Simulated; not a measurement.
Computed with an electronic-structure code, DFT PBE, scalar-relativistic, plane waves, PAW.

Levels along Γ–M–K–Γ–A–L–H–A | L–M | H–K, in eV from a zero inside the gap, sorted by energy at each point. Points in fractions of the primitive reciprocal vectors: Γ (0.000 0.000 0.000), M (0.500 0.000 0.000), K (0.333 0.333 0.000), A (0.000 0.000 0.500), L (0.500 0.000 0.500), H (0.333 0.333 0.500).
| point | k (1/Å, with 2π) | band 23 | band 24 | band 25 | band 26 | band 27 | band 28 | band 29 |
| --- | --- | --- | --- | --- | --- | --- | --- | --- |
| Γ | 0.000 | -1.00 | -0.59 | -0.59 | -0.42 | 1.36 | 2.52 | 4.74 |
| - | 0.428 | -2.62 | -1.80 | -0.87 | -0.71 | 2.65 | 3.02 | 3.13 |
| M | 0.857 | -3.26 | -2.29 | -2.28 | -1.00 | 1.88 | 1.97 | 2.85 |
| - | 1.104 | -3.07 | -2.88 | -2.26 | -1.94 | 1.08 | 3.22 | 4.23 |
| K | 1.351 | -3.17 | -3.16 | -2.55 | -2.55 | 0.42 | 5.20 | 5.67 |
| - | 1.846 | -3.19 | -1.74 | -1.41 | -1.01 | 2.42 | 3.49 | 4.14 |
| Γ | 2.341 | -1.00 | -0.59 | -0.59 | -0.42 | 1.36 | 2.52 | 4.74 |
| - | 2.569 | -0.94 | -0.94 | -0.64 | -0.64 | 2.05 | 2.54 | 4.64 |
| A | 2.797 | -0.79 | -0.79 | -0.79 | -0.79 | 2.50 | 2.50 | 4.57 |
| - | 3.226 | -2.10 | -2.10 | -1.33 | -1.33 | 2.42 | 2.42 | 4.59 |
| L | 3.654 | -1.89 | -1.89 | -1.75 | -1.75 | 1.68 | 1.68 | 3.25 |
| - | 3.901 | -3.01 | -3.01 | -1.27 | -1.27 | 2.21 | 2.21 | 4.10 |
| H | 4.149 | -3.96 | -3.96 | -1.11 | -1.11 | 2.94 | 2.94 | 3.04 |
| - | 4.643 | -2.33 | -2.33 | -1.54 | -1.54 | 2.89 | 2.89 | 4.55 |
| A | 5.138 | -0.79 | -0.79 | -0.79 | -0.79 | 2.50 | 2.50 | 4.57 |
| L | 5.138 | -1.89 | -1.89 | -1.75 | -1.75 | 1.68 | 1.68 | 3.25 |
| - | 5.366 | -2.78 | -2.14 | -1.75 | -1.25 | 1.21 | 2.10 | 3.73 |
| M | 5.595 | -3.26 | -2.29 | -2.28 | -1.00 | 1.88 | 1.97 | 2.85 |
| H | 5.595 | -3.96 | -3.96 | -1.11 | -1.11 | 2.94 | 2.94 | 3.04 |
| - | 5.823 | -3.69 | -3.58 | -1.75 | -1.75 | 1.20 | 4.01 | 4.01 |
| K | 6.051 | -3.17 | -3.16 | -2.55 | -2.55 | 0.42 | 5.20 | 5.67 |

The cell has space group P6_3/mmc, 4 atoms and 52 electrons in the valence of the PAW potentials, and holds 2 elements, among them Mg; it is relaxed at this level.

Cutoff 420 eV, k mesh 6×6×4. No spin polarisation.

Task: Which material gives these bands?

Result: MgTe, conventional cell a = 4.234 Å, b = 4.234 Å, c = 6.878 Å, α = 90.00°, β = 90.00°, γ = 120.00°. Other compounds weren't ruled out.

Spin-orbit coupling is left out, which matters for the bands of heavy elements.

Another cell of MgTe relaxed alike, in P6_3mc, lies 50 meV/atom lower, so this cell isn't the stable form at this level.

It was relaxed from a Materials Project cell.

Wall times with 4 atoms in the input, where recorded: PBE cell relaxation (2 runs), 8.5 to 11 s each; PBE single point, 31 s. They ran on one thread of Intel Xeon 6975P-C (Granite Rapids). Launch command: `dft run input.yaml --threads 1 --pin off --max-ram 2560MiB --backend cpu --events-out ev --progress --plain --runs-dir out`. Each time covers all that its run computed. The hosts were shared with other jobs. The program was a development build.
